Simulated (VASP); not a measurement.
# HgTe under changes of volume

One of the cells (33.258 Å³/atom); the others are scaled copies at fixed shape and fractional positions:

```
Hg Te
1.0
     4.68627    0.00000    0.00000
    -2.34313    4.05843    0.00000
     0.00000    0.00000   10.49222
Hg Te
3 3
Cartesian
  3.2047 0.0000 3.4974
  -1.6024 2.7754 6.9948
  0.7408 1.2830 0.0000
  2.4108 0.0000 8.7435
  -1.2054 2.0878 1.7487
  1.1378 1.9707 5.2461
```

Measurements of this composition are mostly on another form, of space group No. 216.

```yaml
Program: VASP 6.6.1
Functional: PBEsol
Potentials_or_basis: VASP PAW PBE potentials, release 64 (Hg, Te)
Cutoff: 520 eV
k_mesh: 7 × 7 × 3
Occupations: fermi-dirac, width 0.05 eV
Spin: no spin polarisation
```

```tsv
volume (Å³/atom)	energy over the lowest point (meV/atom)	pressure (GPa)	gap on the mesh (eV)	largest force (eV/Å)
30.650	3.17	1.3	0.72	0.479
31.302	0.00	0.2	0.69	0.316
31.954	0.91	-0.7	0.65	0.166
33.258	?	?	?	?
33.911	23.43	-2.9	0.56	0.211
34.563	36.24	-3.5	0.54	0.318
```

Question: What does the run at 33.258 Å³/atom give?

Answer: Energy over the lowest point 13.03 meV/atom; pressure -2.3 GPa; gap on the mesh 0.59 eV; largest force 0.097 eV/Å.

Worked out: A Birch-Murnaghan fit of order 3 (a polynomial in V^(-2/3)) to the other rows has its minimum at 31.47 Å³/atom with B0 = V·E''(V) = 47 GPa and B' = 5.3 at fixed shape and positions, which overstates the stiffness. It gives 13.03 meV/atom at 33.258 Å³/atom, against the run's 13.03, and -dE/dV = -2.2 GPa, against -2.3. A straight line through the other rows of the gap, of slope -1.53 eV per unit of ln V, gives 0.59 eV, against the run's 0.59.

Energies are extrapolated to zero smearing.

Caveats: the PAW data sets were made with another functional, which shifts forces and pressure a little; spin-orbit coupling is left out, which moves the levels of the heavy elements; an odd mesh through Γ misses points on the zone boundary, where band edges often lie.

Run times: 6 timed runs behind this (PBEsol equation of state; inputs of 6 atoms) took 38 to 53 s of wall time each (median 48 s), on 2 MPI ranks of Intel Xeon 6975P-C (Granite Rapids). Launch command: `mpirun -np 2 vasp_std > vasp.out`. The hosts were shared, so the times are rough.
